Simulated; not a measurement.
**MnO: the effect of functional**

The system is MnO.

```
Mn O
1.0
     2.93114   -1.69378    0.00000
     2.93114    1.69378    0.00000
    -1.95781    0.00000    2.77233
Mn O
1 1
Direct
  0.50020 0.50020 0.50067
  0.74980 0.74980 0.24934
```

The cell comes from a database or a generator and needn't be the stable form of this composition.

The cell isn't the ideal one: volume scaled by 0.96.

Alike in all runs:

* Program: an electronic-structure code
* Task: single point
* Potentials or basis: all-electron LAPW, scalar-relativistic
* Cutoff: 376 eV (chosen from the basis error)
* Basis error allowed: 0.001 eV/atom
* k mesh: 9 × 9 × 9
* Occupations: fermi-dirac, width 0.05 eV
* Spin: collinear spin, ferromagnetic start
* Starting moments: [4.0, 0.0] μB

```tsv
functional	pressure (GPa)	moment (μB)
LDA	-10.5	4.88
PBEsol	-4.4	4.99
r2SCAN	?	?
```

Task: What does the run with functional r2SCAN give?

Result: Pressure -2.0 GPa; moment 5.00 μB.

Caveats: a cell with one magnetic atom can't hold antiferromagnetic order, which such compounds often take.

Wall times with 2 atoms in the input: LDA single point, 2.4 min; PBEsol single point, 2.6 min; r2SCAN single point, 2.8 min. They ran on 2 threads of Arm Neoverse N1. This isn't a like-for-like benchmark. The hosts were shared with other jobs. The program was a development build.
